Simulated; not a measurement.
**Stationary points along a deformation path in SrTl**

Level of theory: DFT PBE, scalar-relativistic, plane waves, PAW. Cutoff 420 eV, Γ-centred 16×16×16 k-points, Gaussian smearing of 0.15 eV. Spin–orbit coupling is left out, which can shift energies with elements as heavy as these. No spin polarisation. Energies are free energies at this smearing, counted from the undisturbed cell; pressure is positive in compression.

Zero of the scan (relaxed at this level; it needn't be the usual structure):

```
CELL_PARAMETERS angstrom
4.11189 0.00000 0.00000
0.00000 4.11189 0.00000
0.00000 0.00000 4.11189
ATOMIC_POSITIONS crystal
Sr 0.00000 0.00000 0.00000
Tl 0.50000 0.50000 0.50000
```

At fixed volume and fractional coordinates, lengths along (0.577, 0.577, 0.577) are scaled against those across it; ρ is that ratio over its starting value. V = 34.761 Å³/atom. Δσ is the stress along the axis less the mean stress across it (compression positive).

```
    ρ  ΔE (meV/atom)  Δσ (GPa) space group
0.500         3813.0    118.82         R-3m
0.600         1591.4     58.16         R-3m
0.710          578.8     27.90         R-3m
0.850          106.0     10.00         R-3m
0.930           18.5      3.72         R-3m
1.000            0.0      0.00        Pm-3m
1.200           77.2     -4.92         R-3m
1.410          200.9     -5.12         R-3m
1.700          313.6     -3.06         R-3m
2.000          350.4      0.00        Fm-3m
```

How does the stress give the slope of the energy, and where is the energy stationary?

Along the path d ln(length) is 2/3 d ln ρ on the axis and −1/3 d ln ρ across it, so dE/d ln ρ = −(2/3) V Δσ: the energy falls with ρ where Δσ is positive. Δσ vanishes or changes sign at ρ = 1.000 (Pm-3m), a minimum at 0.0 meV/atom; at ρ = 2.000 (Fm-3m, an end of the scan), at 350.4 meV/atom. Pairs of stationary points between two samples would go unseen, and could change a minimum read from distant neighbours into a maximum. At ρ = 1.000, 2.000 the cell is cubic, where symmetry alone makes the stress isotropic and the slope zero.

In a metal these slopes depend on the k mesh and the smearing.

Cost: 10 runs of about 3.8 core-minutes in all, on AMD EPYC 7R43 (Zen 3) (shared hosts).